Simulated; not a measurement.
# How the vibrations of WN2 change with volume

Method: DFT PBE+D3(BJ), scalar-relativistic, plane waves, PAW. Plane waves to 420 eV; Γ-centred k mesh 12×12×12; Gaussian smearing of 0.01 eV. No spin polarisation. Phonons by linear response, acoustic sum rule imposed.

The cell, relaxed at this level:
```xyz
3
Lattice="1.5030 0.8677 4.7404 -1.5030 0.8677 4.7404 0.0000 -1.7355 4.7404" Properties=species:S:1:pos:R:3 pbc="T T T"
W     0.0000    0.0000    0.0000
N     0.0000    0.0000    3.6999
N     0.0000    0.0000   10.5214
```

Spin–orbit coupling is left out, which matters for heavy elements.

Cells at 0.98 and 1.02 times the equilibrium volume were relaxed in shape and atoms as far as symmetry leaves them free; γ = −d ln ν / d ln V, modes matched by rank.

(1) Give the optical frequencies at Γ (cm⁻¹) at the three volumes and the mode Grüneisen parameters.

(2) What pressures hold the two strained cells, and what bulk modulus follows?

(3) How does the gap respond?

Answers

(1)
```
0.98 V     V  1.02 V      γ  degeneracy
  336i  338i    339i      –           2
   469   474     478  -0.48           1
   617   614     612   0.19           2
   677   673     669   0.28           1
```

i marks imaginary modes: the cell is unstable against these displacements at all three volumes, and γ isn't given for them.

(2) 1.05 GPa at 0.98 V and -0.80 GPa at 1.02 V, so B = −dP/d ln V ≈ 46 GPa.

(3) It is 0.08, 0.13 and 0.15 eV at 0.98, 1 and 1.02 V: dE_g/d ln V = 1.9 eV.

Wall times, where recorded: PBE+D3(BJ) cell relaxation (3 atoms), 13 s; PBE+D3(BJ) fixed-volume relaxation (2 runs, 3 atoms), 96 s to 1.9 min each; PBE+D3(BJ) phonon run (3 runs), 2.9 to 5.1 min each. They ran on one thread of various Intel Xeon processors. Each time covers all that its run computed. The hosts were shared, and the program was a development build.
